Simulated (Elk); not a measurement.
KI under changes of volume

One of the cells (44.091 Å³/atom); the others are scaled copies at fixed shape and fractional positions:

```
I K
1.0
     0.00000    3.53277    3.53277
     3.53277    0.00000    3.53277
     3.53277    3.53277    0.00000
I K
1 1
Cartesian
  3.5328 3.5328 3.5328
  0.0000 0.0000 0.0000
```

| Property | Result |
| --- | --- |
| Program | Elk 11.2.3 (patched build) |
| Functional | LDA |
| Potentials or basis | APW+lo converged |
| rgkmax | 10 |
| k mesh | 7 × 7 × 7 |
| Occupations | fermi-dirac, width 0.05 eV |
| Spin | no spin polarisation |

```tsv
volume (Å³/atom)	energy over the lowest point (meV/atom)	gap on the mesh (eV)
41.445	0.00	3.75
42.327	4.27	3.70
43.209	9.82	3.65
44.091	16.53	3.60
44.973	24.22	3.56
45.854	32.78	3.52
46.736	?	?
```

Task: What does the run at 46.736 Å³/atom give?

Result: Energy over the lowest point 42.08 meV/atom; gap on the mesh 3.48 eV.

Worked out: A Birch-Murnaghan fit of order 3 (a polynomial in V^(-2/3)) to the other rows has no minimum within the range. It gives 42.11 meV/atom at 46.736 Å³/atom, against the run's 42.08. A straight line through the other rows of the gap, of slope -2.29 eV per unit of ln V (its deformation potential), extrapolates to 3.47 eV, against the run's 3.48.

Energies are extrapolated to zero smearing.

Caveats: spin-orbit coupling is left out, which moves the levels of the heavy elements; some core charge leaks from the spheres; an odd mesh through Γ misses points on the zone boundary, where band edges often lie (some runs).

Run times: 7 timed runs behind this (LDA equation of state; inputs of 2 atoms) took 43 to 57 s of wall time each (median 48 s), on 2 threads of Arm Neoverse V2. Launch command: `OMP_NUM_THREADS=2 elk`. The hosts were shared, so the times are rough.
